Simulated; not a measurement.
A (100) slab of InSb (F-43m (No. 216)), 7 planes, outer planes In (top) and In (bottom), with 7 atoms (In4Sb3) in a surface cell of A = 22.011 Å², as cut from the bulk:

```yaml
crystal:
  lattice:
    - [4.69155, 0.00000, 0.00000]
    - [0.00000, 4.69155, 0.00000]
    - [0.00000, 0.00000, 24.95227]
  atoms:
    - { symbol: In, position: [0.50000, 0.50000, 0.30057] }
    - { symbol: Sb, position: [0.50000, 0.00000, 0.36705] }
    - { symbol: In, position: [0.00000, 0.00000, 0.43352] }
    - { symbol: Sb, position: [0.00000, 0.50000, 0.50000] }
    - { symbol: In, position: [0.50000, 0.50000, 0.56648] }
    - { symbol: Sb, position: [0.50000, 0.00000, 0.63295] }
    - { symbol: In, position: [0.00000, 0.00000, 0.69943] }
```

These are results of an electronic-structure code, DFT PBE, scalar-relativistic, plane waves, PAW, not measurements. Plane waves to 420 eV, a k mesh through Γ of 8×8×1 on the computed 7-atom cell and Gaussian smearing (0.10 eV); no spin polarisation.

The relaxed slab holds 3 formula units of InSb and 1 further In. Against those formula units in the bulk and the further In in its standard state it lies 2.099 eV higher. The formation energy of InSb from the standard states is -0.253 eV a formula unit (uncorrected, no zero-point or thermal terms).

Q: Over what range can the chemical potential of In vary, and what is the surface energy at both ends?

A: In contact with the bulk, μ(In) + μ(Sb) is fixed. With Δμ counted from the standard states, Δμ(In) ≤ 0 keeps elemental In from forming, and Δμ(Sb) ≤ 0 requires Δμ(In) ≥ ΔH = -0.253 eV. Other compounds of In and Sb can narrow this range. Then γ, the mean of both faces, = [2.099 eV − 1.00·Δμ(In)]/(2A). At the In-rich end (Δμ = 0): 2.099/(2 × 22.011) × 16.02 = 0.76 J/m². At the In-poor end: (2.099 + 0.253)/(2 × 22.011) × 16.02 = 0.86 J/m².

Q: How does its energy depend on growth conditions?

A: It carries an excess of In, so its energy falls by 0.36 J/m² for each eV that μ(In) rises: In-rich conditions lower it; whether it appears depends on the other terminations.

Timing: 6 of the runs behind this took 12 s to 3 min of wall time each (median 39 s), on one thread of Arm Neoverse V1 or Intel Xeon 6975P-C (Granite Rapids), where recorded. For example: PBE single point (2 runs, 2 to 7 atoms), 12 to 46 s each; PBE cell relaxation (2 atoms), 53 s; PBE relaxation (7 atoms), 3 min. Launch command of the longest: `dft run input.yaml --threads 1 --pin off --max-ram 2560MiB --backend cpu --events-out ev --progress --plain --runs-dir out`. This isn't a like-for-like benchmark. Some hosts were shared with other jobs. The program was a development build.
